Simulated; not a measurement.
CdSnF₆ single point

The input, for the program (plane waves, PAW):

```yaml
crystal:
  lattice:
    - [5.380495, 0.0, 0.0]
    - [-2.690248, 4.659649, 0.0]
    - [0.0, -3.106429, 4.832757]
  atoms:
    - { symbol: F, position: [0.421, 0.23, 0.249] }
    - { symbol: F, position: [0.019, 0.44, 0.249] }
    - { symbol: F, position: [0.809, 0.828, 0.249] }
    - { symbol: F, position: [0.579, 0.77, 0.751] }
    - { symbol: F, position: [0.981, 0.56, 0.751] }
    - { symbol: F, position: [0.191, 0.172, 0.751] }
    - { symbol: Cd, position: [0.5, 0.0, 0.5] }
    - { symbol: Sn, position: [0.0, 0.0, 0.0] }
  symmetry: { tolerance: 0.0003 }
kpoints:
  mp_grid: { grid: [6, 6, 6], shift: [0, 0, 0] }
magnetization:
  spin_polarized: false
scf:
  occupations: { method: fermi_dirac, width: 0.0833 }
  lower_state_search: "off"
  max_iter: 200
hamiltonian:
  pseudopotentials: { kind: paw }
  xc: r2scan
basis:
  ecutwfc: 500
  fft_grid_basis: typed
output:
  forces: true
  stress: true
  eigenvalues: true
  bader: true
  populations: true
  elf: true
  write_potential: true
  volumetric_format: npy
  dos:
    e_range: [-12, 8]
    de: 0.05
    projected: { site_lists: { Cd: [Cd], F: [F], Sn: [Sn] } }
checkpoint:
  read: saved_state
```

The run starts from an earlier solution of this cell. 

Parts of the output:

```
SCF iter   1: F=-19167.7307 eV  Δρ=8.74e-4  dr2=4.65e-4  dr2_τ=5.38e-4
SCF iter   2: F=-19167.7309 eV  Δρ=4.27e-4  dr2=7.59e-5  dr2_τ=6.62e-5
SCF iter   3: F=-19167.7311 eV  Δρ=2.04e-4  dr2=2.62e-5  dr2_τ=1.37e-5
SCF iter   4: F=-19167.7311 eV  Δρ=2.89e-5  dr2=6.46e-7  dr2_τ=2.40e-7
SCF iter   5: F=-19167.7311 eV  Δρ=6.00e-6  dr2=4.27e-8  dr2_τ=5.90e-9
Free energy (F): -19167.7311 eV
Harris-Foulkes:  -19167.7311 eV  (|F-HF|=1.36e-8)
Internal energy: -19167.7311 eV  (E = F + TS)
E sigma→0 (E₀):  -19167.7311 eV
Fermi energy:    3.5324 eV
--- Per-component energies (eV) ---
  E_band       = -1004.0062
  E_kinetic    = 1927.8851
  E_local      = -8283.4828  (includes V_loc(G=0)·N_el)
  E_nonlocal   = 443.9363
  E_hartree    = 3615.8171
  E_xc         = -1007.6570
  E_vxc        = -1033.3629  (∫ρ·V_xc dr)
  E_paw        = -9498.5564  (= ΣΔE_a)
  E_vpaw       = -1365.3735  (= ΣTr[D̂ρ^β])
  E_aug_tail   = 0.0060  (compensation charges beyond the density's cutoff)
  E_vtau       = 74.7517  (kinetic-family band-sum trace: ∫τ·v_τ [+ j·A + Jᵃ·Aᵃ] dr)
  E_ewald      = -6365.6616
  E_core_change = -0.0178  (= ΣΔE_core)
  E_smearing   =  0.0000  (= −TS)
--- Forces (eV/Å), atoms counted from 1 ---
  atom   1  F     -0.7589    -1.0883    -0.6590
  atom   2  F      1.3219    -0.1131    -0.6590
  atom   3  F     -0.5630     1.2014    -0.6590
  atom   4  F      0.7589     1.0883     0.6590
  atom   5  F     -1.3219     0.1131     0.6590
  atom   6  F      0.5630    -1.2014     0.6590
  atom   7  Cd     0.0000     0.0000     0.0000
  atom   8  Sn     0.0000     0.0000     0.0000
--- Stress (GPa, compression-positive) ---
      -13.5304       0.0000       0.0000
        0.0000     -13.5304       0.0000
        0.0000       0.0000     -10.1258
  P = ⅓ Tr σ = -12.3955 GPa (-123.955 kbar)
--- Löwdin populations: 8 sites ---
  site symbol       q [e]
     0      F      7.5641
     1      F      7.5641
     2      F      7.5641
     3      F      7.5641
     4      F      7.5641
     5      F      7.5641
     6     Cd     18.3682
     7     Sn     11.9497
  spilling = 0.0039 (of n_electrons = 76.0000)
--- Bader charges: 8 sites ---
  site symbol  charge [e]  shift [e]
     0      F     -0.7187     0.0019
     1      F     -0.7187     0.0019
     2      F     -0.7187     0.0019
     3      F     -0.7187     0.0019
     4      F     -0.7187     0.0019
     5      F     -0.7187     0.0019
     6     Cd      1.5653     0.0012
     7     Sn      2.7468     0.0128
```

Origin: a database entry at a rescaled volume. Caveats: atoms or cell far from equilibrium.

Time and hardware: the run behind this (8 atoms in its input) took 71 s of wall time on one thread (processor not recorded). The program was a development build.
